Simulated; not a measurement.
The system is Ti3AlC.

```
Ti Al C
1.0
     4.16994    0.00000    0.00000
     0.00000    4.16994    0.00000
     0.00000    0.00000    4.16994
Ti Al C
3 1 1
Direct
  0.00000 0.50000 0.50000
  0.50000 0.00000 0.50000
  0.50000 0.50000 0.00000
  0.00000 0.00000 0.00000
  0.50000 0.50000 0.50000
```

The cell comes from a database or a generator and needn't be the stable form of this composition.

| Quantity | Value |
| --- | --- |
| Program | unnamed code |
| Task | relaxation of cell and atoms |
| Functional | revPBE |
| Potentials or basis | built-in PAW |
| Cutoff | 420 eV (not typed: the program's choice for these potentials) |
| k mesh | 5 × 5 × 5 |
| Occupations | fermi-dirac, width 0.05 eV |
| Spin | no spin polarisation |

At the start: volume 14.50 Å³/atom.

Problem. How do energy, volume and symmetry change on relaxing?

Solution. It ends after 4 steps and the volume is 14.82 Å³/atom (+2.2 %); space group Pm-3m (No. 221, to 0.05 Å).

The path:
| step | energy change (eV) | largest force (eV/Å) | volume (Å³) |
| --- | --- | --- | --- |
| 1 | 0.0000 | 0.0000 | 72.51 |
| 2 | -0.0149 | 0.0000 | 74.33 |
| 3 | -0.0153 | 0.0000 | 74.10 |
| 4 | -0.0163 | 0.0000 | 74.10 |

Final structure:
```yaml
crystal:
  lattice:
    - [4.20031, 0.00000, 0.00000]
    - [0.00000, 4.20031, 0.00000]
    - [0.00000, 0.00000, 4.20031]
  atoms:
    - { symbol: Ti, position: [0.00000, 0.50000, 0.50000] }
    - { symbol: Ti, position: [0.50000, 0.00000, 0.50000] }
    - { symbol: Ti, position: [0.50000, 0.50000, 0.00000] }
    - { symbol: Al, position: [0.00000, 0.00000, 0.00000] }
    - { symbol: C, position: [0.50000, 0.50000, 0.50000] }
```

Caveat: the plane-wave basis is chosen anew once the cell has moved, so the energies of steps on either side of that aren't comparable; the PAW data sets come from PBE, with cores solved anew for the run's functional, which leaves a small shift of forces and pressure.

Run time: the revPBE cell relaxation behind this (5 atoms in its input) took 3.7 s (wall time) on 2 threads of Arm Neoverse V2, with a peak memory of 0.33 GiB. Command: `dft run input.yaml --threads 2 --pin off --max-ram 5632MiB --backend cpu --events-out ev --progress --plain --runs-dir out`. The host was shared, and the program was a development build.
